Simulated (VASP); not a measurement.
A run of VASP 6.6.1 is set up as follows.

File INCAR:

```
SYSTEM = NaMgF3
PREC = Accurate
ENCUT = 520
EDIFF = 1E-7
ISMEAR = 0
SIGMA = 0.1
LREAL = .False.
LASPH = .True.
NELM = 80
ALGO = Normal
ISIF = 2
LWAVE = .False.
LCHARG = .True.
GGA = PS
LELF = .True.
LVHAR = .True.
NBANDS = 23
```

File KPOINTS:

```
regular mesh
0
Gamma
  4 4 4
  0 0 0
```

The input POSCAR:

```
NaMgF3
1.0
    3.9508390000      0.0000000000      0.0000000000
    0.0000000000      3.9508390000      0.0000000000
    0.0000000000      0.0000000000      3.9508390000
Na Mg F
1 1 3
Direct
    0.0000000000      0.0000000000      0.0000000000
    0.5000000000      0.5000000000      0.5000000000
    0.5000000000      0.5000000000      0.0000000000
    0.5000000000      0.0000000000      0.5000000000
    0.0000000000      0.5000000000      0.5000000000
```

Potentials or basis: VASP PAW PBE potentials, release 64 (Na_pv, Mg, F).

Run with:

```bash
$ cat potpaw_PBE.64/Na_pv/POTCAR potpaw_PBE.64/Mg/POTCAR potpaw_PBE.64/F/POTCAR > POTCAR
$ mpirun -np 1 vasp_std > vasp.out
```

(1) What does it give for the pressure?

(2) What does it give for the band gap on the k mesh?

## Answers

(1) -2.8 GPa.

(2) 5.82 eV, indirect (least direct gap 6.27 eV).

Caveat: the PAW data sets were made with another functional, which shifts forces and pressure a little.

The PBEsol single point behind this (5 atoms in its input) took 14 s of wall time on one MPI rank of Intel Xeon Platinum 8259CL (Skylake/Cascade Lake). The host was shared, so the time is rough.
